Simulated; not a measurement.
Input and command of a calculation (plane waves; scalar-relativistic PAW potentials unless the input names others):

```yaml
crystal:
  lattice:
    - [3.9621891203, 0.0, 0.0]
    - [-1.9810945601, 3.4313564327, 2.0199e-05]
    - [0.0, 2.2875901912, 3.2580442148]
  atoms:
    - { symbol: Al, position: [0.000367277, 0.000734554, -0.0011012484] }
    - { symbol: As, position: [0.249632723, 0.499265446, 0.2511012484] }
basis:
  ecutwfc: 420
kpoints:
  mp_grid: { grid: [9, 9, 11] }
hamiltonian:
  xc: lda
scf:
  max_iter: 50
output:
  forces: true
  eigenvalues: true
  stress: true
```

```bash
dft run input.yaml --threads 4 --pin off --max-ram 8192MiB --backend cpu --events-out ev --progress --plain --runs-dir out
```

Will this input run?

The program refuses it, because of no occupation method (scf.occupations: {"method": "gaussian", "width": 0.02} → not typed). With the sound run's settings it is accepted.

Abridged log:
```
Error: YAML parse error: `scf.occupations.method` is required: fixed only where the cell keeps a band gap throughout the run, explicit beside scf.occupations.values (under evaluate: without them), else a smearing such as fermi_dirac (scf.occupations.width is optional; its entry in the input reference gives the default)
```